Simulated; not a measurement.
# NiH (Fm-3m): settings compared

One crystal, NiH, is run at these levels: PBE+D3(BJ)+U, LDA+U; tasks: density of states, single point.

Everything below comes from runs of the program. Logs are shortened: lines on timing, memory, paths and dates and some standing lists are left out, and cuts for length are marked.

### 1 Starting point

It takes space group Fm-3m (No. 225, cubic). Conventional cell: a = 3.677 Å, b = 3.677 Å, c = 3.677 Å, α = 90.00°, β = 90.00°, γ = 90.00°. Ni (site symmetry m-3m) is surrounded by 6 H at 1.84 Å. H (site symmetry m-3m) has 6 Ni at 1.84 Å as nearest neighbours.

The cell comes from a database or a generator and needn't be the stable form of this composition.

### 2 Density of states, PBE+D3(BJ)+U, collinear spin, ferromagnetic start

File input.yaml:

```yaml
crystal:
  lattice:
    - [0.0, 1.8386712457, 1.8386712457]
    - [1.8386712457, 0.0, 1.8386712457]
    - [1.8386712457, 1.8386712457, 0.0]
  atoms:
    - { symbol: Ni, position: [0.0, 0.0, 0.0], spin: 1.0 }
    - { symbol: H, position: [0.5, 0.5, 0.5] }
hamiltonian:
  xc: pbe
  pseudopotentials: { kind: nc }
  hubbard: { sites: [{ species: Ni, l: d, u_eff: 6.2 }], projectors: atomic }
  dispersion: d3bj
magnetization:
  spin_polarized: true
kpoints:
  mp_grid: { grid: [12, 12, 12] }
scf:
  occupations: { method: fermi_dirac, width: 0.01 }
  n_extra_bands: 6
  lower_state_search: light
output:
  forces: true
  stress: true
  eigenvalues: true
  dos: { projected: false, de: 0.05, nscf_kmesh: { grid: [18, 18, 18] } }
basis:
  ecutwfc: "300 eV"
```

Potentials or basis: NC.

The run is started by

```sh
$ dft run input.yaml --threads 1 --pin off --max-ram 2560MiB --backend cpu --events-out ev --progress --plain --runs-dir out
```

What it wrote:

```text
Warning: basis.ecutwfc = 300 eV is below the records' recommended 1400 eV, and the density's cutoff is lower with it unless basis.ecutrho_ratio is high enough to keep the records' density cutoff: compare with a run at a higher cutoff
Warning: RAYON_NUM_THREADS=1 ignored (pool sized by the plan → 1); use --threads N
scf.n_extra_bands = 6 over 10 filled bands (N_el = 19.0): the run solves 16 bands
Engine: dft, aarch64-unknown-linux-gnu
Pseudopotentials: kind: nc
Pseudopotential: Ni, nc, valence charge 18, recommended cutoff 1400 eV (normal), Ni.nc.paw
Pseudopotential: H, nc, valence charge 1, recommended cutoff 979.609905 eV (normal), H.nc.paw
Functional definition: PBE
  parameter kappa = 0.804
  parameter beta = 0.06672455060314922
  exchange = pbe_x(kappa = kappa, mu = beta*pi^2/3)
  correlation = pbe_c(beta = beta)
Crystal: 2 atoms, lattice volume = 12.432 Å³
Basis set: ecut = 300 eV, 137 PW (Γ), exchange–correlation on 30×30×30 points (8 copies of the dense FFT grid, shifted against one another)
Bands: 16, of which v1, the nominal top of the filled ones, is band 10 counted from 1 (9 counted from 0)
Symmetry: 48 space group operations
Space group: Fm-3m (ITA 225), of the structure as read, at distance tolerance 2.3e-5 Å
Magnetic group: BNS 225.116 (UNI 1618), of the structure as read, at distance tolerance 2.3e-5 Å
k-points: 72 of 1728
Non-local potential: Ni, projectors of the file, l = 0: 2, l = 1: 2, l = 2: 2
Non-local potential: H, projectors of the file, l = 0: 2, l = 1: 1
Initial density: superposition of atomic densities (chi_scale 0.1, normalization cell)
Starting moments: Σ|m| = 1 μB on 1 of 2 sites
Initial wavefunctions: pseudopotential atomic-orbital guess
Functional: x = pbe(κ = 0.804, μ = 0.2195149727645171), c = pbe(β = 0.06672455060314922)
SCF iter   1: F=—  HF=-4415.913549 eV  |F-HF|=—  |Δ(HF+E_count)|=         —  Δρ=1.29e0 (↑1.29e0 ↓1.07e0)  dr2=3.51e2  dr2_m=1.51e0  M=0.335 μB ∫|m|=0.339 μB  β_m=0.30  ethr=3.10e-3  ⟨swp⟩=6.3  Hψ=14133  notcnv=0
preconditioner: auto → none  [metal: Δε(μ)=0.019 eV  Ē_g=20.845 eV  σ=0.010 eV  W_gap=0.43  n_scr=0 (ndim 8)  ℏωp=34.9 eV  f_vac=0.002  D(μ)=1.43/eV (n_scr^D=14)]
SCF iter   2: F=—  HF=-4279.095390 eV  |F-HF|=—  |Δ(HF+E_count)|=    1.37e2  Δρ=7.86e-1 (↑7.86e-1 ↓6.41e-1)  dr2=8.48e1  dr2_m=6.22e-1  M=0.586 μB ∫|m|=0.618 μB  β_m=0.30  ethr=3.10e-3  ⟨swp⟩=4.7  Hψ=8296  notcnv=0  defer=251
SCF iter   3: F=—  HF=-4236.220933 eV  |F-HF|=—  |Δ(HF+E_count)|=    4.29e1  Δρ=3.63e-1 (↑3.63e-1 ↓2.69e-1)  dr2=1.12e1  dr2_m=2.76e-1  M=0.862 μB ∫|m|=0.891 μB  β_m=1.00  ethr=3.10e-3  ⟨swp⟩=4.2  Hψ=7448  notcnv=0  defer=251
SCF iter   4: F=—  HF=-4231.712644 eV  |F-HF|=—  |Δ(HF+E_count)|=    4.51e0  Δρ=6.98e-2 (↑6.53e-2 ↓6.98e-2)  dr2=1.05e0  dr2_m=2.88e-2  M=1.005 μB ∫|m|=1.051 μB  β_m=1.00  ethr=3.10e-3  ⟨swp⟩=3.1  Hψ=5969  notcnv=0  defer=252
SCF iter   5: F=—  HF=-4231.281681 eV  |F-HF|=—  |Δ(HF+E_count)|=   4.31e-1  Δρ=2.02e-2 (↑2.02e-2 ↓1.68e-2)  dr2=6.81e-2  dr2_m=7.97e-4  M=0.988 μB ∫|m|=1.066 μB  β_m=1.00  ethr=3.10e-3  ⟨swp⟩=3.4  Hψ=5246  notcnv=0  defer=250
SCF iter   6: F=—  HF=-4231.263205 eV  |F-HF|=—  |Δ(HF+E_count)|=   1.85e-2  Δρ=2.51e-3 (↑2.22e-3 ↓2.51e-3)  dr2=5.66e-4  dr2_m=2.01e-4  M=0.996 μB ∫|m|=1.079 μB  β_m=0.30  ethr=3.58e-4  ⟨swp⟩=2.3  Hψ=3801  notcnv=0  defer=250
Mixer restart at iter 6: flushing history
spin-set hold released at iteration 6 (site moments contracting): the magnetisation degrees of freedom join the quasi-Newton model from the next iteration; the mixer history was flushed
SCF iter   7: F=—  HF=-4231.264352 eV  |F-HF|=—  |Δ(HF+E_count)|=   1.15e-3  Δρ=2.31e-3 (↑2.31e-3 ↓2.14e-3)  dr2=1.72e-4  dr2_m=3.68e-4  M=1.005 μB ∫|m|=1.089 μB  β_m=0.65  ethr=2.98e-6  ⟨swp⟩=2.0  Hψ=3266  notcnv=0  defer=250
SCF iter   8: F=—  HF=-4231.267419 eV  |F-HF|=—  |Δ(HF+E_count)|=   3.07e-3  Δρ=3.66e-3 (↑8.68e-4 ↓3.66e-3)  dr2=3.25e-4  dr2_m=5.32e-4  M=1.028 μB ∫|m|=1.114 μB  β_m=0.82  ethr=9.05e-7  ⟨swp⟩=2.1  Hψ=3685  notcnv=0  defer=250
SCF iter   9: F=—  HF=-4231.268416 eV  |F-HF|=—  |Δ(HF+E_count)|=   9.98e-4  Δρ=2.19e-3 (↑5.89e-4 ↓2.19e-3)  dr2=7.17e-5  dr2_m=1.79e-4  M=1.036 μB ∫|m|=1.123 μB  β_m=0.91  ethr=9.05e-7  ⟨swp⟩=2.4  Hψ=3653  notcnv=0  defer=250
SCF iter  10: F=—  HF=-4231.268989 eV  |F-HF|=—  |Δ(HF+E_count)|=   5.73e-4  Δρ=3.36e-4 (↑2.64e-4 ↓3.36e-4)  dr2=7.40e-6  dr2_m=7.83e-6  M=1.040 μB ∫|m|=1.129 μB  β_m=0.96  ethr=3.78e-7  ⟨swp⟩=2.1  Hψ=4053  notcnv=0  defer=250
SCF iter  11: F=—  HF=-4231.269007 eV  |F-HF|=—  |Δ(HF+E_count)|=   1.82e-5  Δρ=1.61e-4 (↑9.98e-5 ↓1.61e-4)  dr2=3.59e-7  dr2_m=1.67e-6  M=1.040 μB ∫|m|=1.129 μB  β_m=0.98  ethr=3.90e-8  ⟨swp⟩=2.5  Hψ=3596  notcnv=0  defer=250
SCF iter  12: F=—  HF=-4231.269009 eV  |F-HF|=—  |Δ(HF+E_count)|=   2.35e-6  Δρ=3.70e-5 (↑3.70e-5 ↓3.45e-5)  dr2=1.78e-7  dr2_m=3.18e-8  M=1.039 μB ∫|m|=1.128 μB  β_m=0.93  ethr=5.26e-10  ⟨swp⟩=12.1  Hψ=15137  notcnv=0
iter 13 did not close the SCF: its close was put off for a magnetic moment that had not settled (scf_convergence_deferred on its scf_iter line)
SCF iter  13: F=-4231.269009 eV  HF=-4231.269009 eV  |F-HF|=1.71e-8  |Δ(HF+E_count)|=   1.55e-8  Δρ=1.90e-5 (↑8.56e-6 ↓1.90e-5)  dr2=1.20e-8  dr2_m=9.61e-9  M=1.039 μB ∫|m|=1.128 μB  β_m=0.96  ethr=5.26e-10  ⟨swp⟩=4.2  Hψ=6046  notcnv=0
SCF iter  14: F=-4231.269009 eV  HF=-4231.269009 eV  |F-HF|=2.01e-9  |Δ(HF+E_count)|=   2.80e-8  Δρ=5.96e-6 (↑3.78e-7 ↓5.96e-6)  dr2=7.10e-10  dr2_m=1.07e-9  M=1.039 μB ∫|m|=1.128 μB  ethr=6.31e-11  ⟨swp⟩=2.3  Hψ=6866  notcnv=0
SCF 1 converged in 14 iterations: F = -4231.269009 eV  dr2 = 7.10e-10
Symmetry: 12 space group operations
k-points: 189 of 1728
Initial density: read from a saved state, or passed on in memory by an earlier SCF of this step, an earlier step, the calling program or the single point that the run made first
Starting moments: Σ|m| = 1 μB on 1 of 2 sites; this step starts from the density that it was given
SCF iter   1: F=—  HF=-4229.876174 eV  |F-HF|=—  |Δ(HF+E_count)|=         —  Δρ=7.10e-2 (↑7.10e-2 ↓3.63e-2)  dr2=8.32e-2  dr2_m=2.78e-1  M=0.529 μB ∫|m|=0.659 μB  ethr=5.26e-6  ⟨swp⟩=1.1  Hψ=57947  notcnv=0
preconditioner: auto → none  [metal: Δε(μ)=0.018 eV  Ē_g=20.696 eV  σ=0.010 eV  W_gap=0.37  n_scr=0 (ndim 8)  ℏωp=34.9 eV  f_vac=0.000  D(μ)=1.04/eV (n_scr^D=14)]
SCF iter   2: F=—  HF=-4231.215422 eV  |F-HF|=—  |Δ(HF+E_count)|=         —  Δρ=2.28e-2 (↑2.28e-2 ↓8.97e-3)  dr2=2.04e-2  dr2_m=2.47e-2  M=0.775 μB ∫|m|=0.818 μB  ethr=5.26e-6  ⟨swp⟩=1.4  Hψ=40559  notcnv=0
SCF iter   3: F=—  HF=-4231.269219 eV  |F-HF|=—  |Δ(HF+E_count)|=   5.38e-2  Δρ=2.45e-3 (↑1.20e-3 ↓2.45e-3)  dr2=7.93e-4  dr2_m=5.92e-5  M=1.037 μB ∫|m|=1.128 μB  ethr=5.26e-6  ⟨swp⟩=1.0  Hψ=21056  notcnv=0
SCF iter   4: F=—  HF=-4231.269009 eV  |F-HF|=—  |Δ(HF+E_count)|=   2.10e-4  Δρ=9.95e-5 (↑3.76e-5 ↓9.95e-5)  dr2=5.47e-7  dr2_m=2.99e-7  M=1.039 μB ∫|m|=1.128 μB  ethr=4.18e-6  ⟨swp⟩=1.0  Hψ=15891  notcnv=0
SCF iter   5: F=-4231.269009 eV  HF=-4231.269009 eV  |F-HF|=7.25e-10  |Δ(HF+E_count)|=   7.22e-7  Δρ=5.12e-6 (↑5.12e-6 ↓3.45e-6)  dr2=9.47e-10  dr2_m=1.68e-9  M=1.039 μB ∫|m|=1.128 μB  ethr=5.26e-10  ⟨swp⟩=1.9  Hψ=16497  notcnv=0
SCF iter   6: F=-4231.269009 eV  HF=-4231.269009 eV  |F-HF|=7.66e-10  |Δ(HF+E_count)|=  2.05e-10  Δρ=5.14e-6 (↑5.14e-6 ↓3.55e-6)  dr2=9.38e-10  dr2_m=1.73e-9  M=1.039 μB ∫|m|=1.128 μB  ethr=4.98e-12  ⟨swp⟩=1.1  Hψ=22664  notcnv=0
SCF 2 converged in 6 iterations: F = -4231.269009 eV  dr2 = 9.38e-10
an SCF from another whole filling of 1 corrected shell (2 electrons), with 36 of the crystal's symmetry operations given up (189 k-points in place of 72), reached no lower state that the run goes on to. This is no proof of a minimum. Whole fillings of corrected shells: 1 of 1 tried, 0 with no close
NSCF: frozen V_eff on 195 k-points
SCF converged after 14 iterations
Magnetization: 1.0391 μB (10.0195 up, 8.9805 down)
Absolute magnetization: 1.1278 μB (∫|ρ↑−ρ↓|)
Spin contamination: 0.0117 ħ² per cell (⟨S²⟩ above its minimum at these occupations)
Per-site moments (μB) at R_I (Å): [(0.9023094566002613, 0.75845188885125), (-0.028048088588488496, 0.75845188885125)]
Free energy (F): -4231.269009 eV
Harris-Foulkes:  -4231.269009 eV  (|F-HF|=2.01e-9)
Internal energy: -4231.268756 eV  (E = F + TS)
E sigma→0 (E₀):  -4231.268883 eV
Entropy (-TS):   -0.000253 eV (-0.127 meV/atom)
Fermi energy:    24.167661 eV
--- Per-component energies (eV) ---
  E_band       = -518.719393
  E_kinetic    = 1451.392054
  E_local      = -2629.196708  (includes V_loc(G=0)·N_el)
  E_nonlocal   = -298.085375
  E_hartree    = 736.496658
  E_xc         = -504.057167
  E_vxc        = -510.214484  (∫ρ·V_xc dr)
  E_hubbard    = 7.003989  (on-site DFT+U / exact-exchange correction)
  E_vhub       = -5.607638  (the Hubbard potential's part of the band-sum identity)
  E_ewald      = -2994.217959
  E_disp       = -0.604248  (pairwise vdW)
  E_smearing   = -0.000253  (= −TS)
  E_closure    = 0.000000  (closes the sum)
  Σ components = -4231.269009   (vs F -4231.269009, Δ=0.00e0)
--- Forces (eV/Å), atoms counted from 1 ---
  atom   1  Ni    -0.00000000     0.00000000     0.00000000
  atom   2  H      0.00000000    -0.00000000    -0.00000000
  max |Σ_I F_I| component: 4.93e-31 eV/Å
--- Stress (GPa, compression-positive) ---
       18.747022      -0.000000      -0.000000
        0.000000      18.747022      -0.000000
        0.000000       0.000000      18.747022
  P = ⅓ Tr σ = 18.7470 GPa (187.470 kbar)
--- Band table (eV; the first three rows and the last of 144) ---
  k-point 0 ↑: bands = ["-148.8858", "-68.0873", "-68.0873", "-68.0873", "5.4542", "19.4034", "19.4034", "19.4034", "23.6465", "23.6465", "34.4750", "42.2839", "42.5734", "42.5734", "42.5734", "55.6731"]
  k-point 1 ↑: bands = ["-149.5707", "-73.1338", "-73.1338", "-72.7477", "5.5583", "17.7186", "18.0422", "18.0422", "20.3001", "20.3001", "33.2324", "42.3337", "42.4041", "42.4041", "42.9754", "51.4654"]
  k-point 2 ↑: bands = ["-149.6038", "-73.2731", "-73.2731", "-72.7130", "6.3431", "17.1742", "18.1256", "18.1256", "20.2701", "20.2701", "30.8818", "41.6347", "42.9876", "42.9876", "44.7211", "50.1162"]
  k-point 71 ↓: bands = ["-148.7602", "-71.3913", "-68.1065", "-68.1065", "14.2819", "18.7198", "18.7198", "18.7859", "24.5896", "26.7454", "30.2241", "30.2241", "31.1750", "44.0200", "51.5254", "51.5254"]
Occupation matrices written to <dir>
```

Wall time 17 s (1 thread of Arm Neoverse V1, shared host); peak memory 0.36 GiB.

The run converged, but some of its settings lie outside the range that counts as converged (typed here: scf.lower_state_search = light; basis.ecutwfc = 300 eV; hamiltonian.dispersion = d3bj), so its numbers aren't taken as properties of the crystal.

Results:

- Free energy: -4231.2690 eV
- Pressure: 18.7 GPa
- Band gap on the k mesh: none (metal or under the smearing width)
- Net moment: 1.04 μB per cell
- Absolute moment: 1.13 μB per cell
- Site moments: Ni +0.90; H -0.03 μB
- Density of states at the Fermi level: 0.62 states/eV per cell

Caveat: the magnetic or orbital state may not be the lowest; the pressure holds a Pulay correction of +5244.8 GPa for the finite cutoff; pairwise dispersion overbinds metals, which lowers pressure and volume; the U is typed as a test and isn't derived for this compound; the cutoff lies under the one recommended for these potentials.

### 3 Single point, LDA+U, collinear spin, ferromagnetic start

File input.yaml:

```yaml
crystal:
  lattice: { a: 3.67734249, b: 3.67734249, c: 3.67734249, alpha: 90.0, beta: 90.0, gamma: 90.0 }
  space_group: 225
  reduce_to_primitive: true
  atoms:
    - { symbol: Ni, wyckoff: "4a", position: [0.0, 0.0, 0.0], spin: 1.0 }
    - { symbol: H, wyckoff: "4b", position: [0.5, 0.0, 0.0] }
hamiltonian:
  xc: lda
  pseudopotentials: { kind: paw, source: jth, xc_functional: pbe }
  hubbard:
    sites: [{ species: Ni, l: d, u_eff: 6.0 }]
    projectors: all-electron-ortho-atomic
    double_counting: fll
magnetization:
  spin_polarized: true
kpoints:
  mp_grid: { grid: [12, 12, 12] }
scf:
  occupations: { method: gaussian, width: 0.02 }
output:
  forces: true
  stress: true
  eigenvalues: true
  write_density: true
  write_potential: true
  elf: true
  volumetric_format: npy
```

Potentials or basis: JTH PAW.

The run is started by

```sh
$ dft run input.yaml --threads 1 --pin off --max-ram 2560MiB --backend cpu --events-out ev --progress --plain --runs-dir out
```

It took 2.9 min on 1 thread of Arm Neoverse V1, shared host; peak memory 1.7 GiB.

It converged, with:

| Item | Value |
| --- | --- |
| Free energy | -5786.0426 eV |
| Pressure | -8.6 GPa |
| Band gap on the k mesh | none (metal or under the smearing width) |
| Net moment | -0.02 μB per cell |
| Absolute moment | 0.03 μB per cell |
| Site moments | Ni -0.02; H -0.00 μB |

Levels at points of the mesh, in eV from the Fermi level:
Spin up:
| k point | band 8 | band 9 | band 10 | band 11 | band 12 | band 13 |
| --- | --- | --- | --- | --- | --- | --- |
| (0.00, 0.00, 0.00) | -2.77 | -1.43 | -1.43 | 16.06 | 22.34 | 22.34 |
| (0.00, 0.00, -0.50) | -2.79 | -0.90 | -0.90 | 4.72 | 13.95 | 21.96 |
| (0.00, -0.50, -0.50) | -0.81 | -0.74 | 1.52 | 4.59 | 12.11 | 12.11 |
Spin down:
| k point | band 7 | band 8 | band 9 | band 10 | band 11 | band 12 | band 13 | band 14 |
| --- | --- | --- | --- | --- | --- | --- | --- | --- |
| (0.00, 0.00, 0.00) | -2.81 | -2.81 | -1.50 | -1.50 | 16.06 | 22.34 | 22.34 | 22.34 |
| (0.00, 0.00, -0.50) | -2.84 | -2.84 | -0.95 | -0.95 | 4.70 | 13.95 | 21.95 | 21.95 |
| (0.00, -0.50, -0.50) | -0.86 | -0.86 | -0.81 | 1.52 | 4.55 | 12.10 | 12.10 | 15.44 |

Eigenvalues of the final occupation matrices:
```
  site  spin  trace               eigenvalues
site 1     1   4.54  0.86 0.86 0.94 0.94 0.94
site 1     2   4.56  0.87 0.87 0.94 0.94 0.94
```

Caveat: the magnetic or orbital state may not be the lowest; the U is typed as a test and isn't derived for this compound; the starting moments weren't kept.
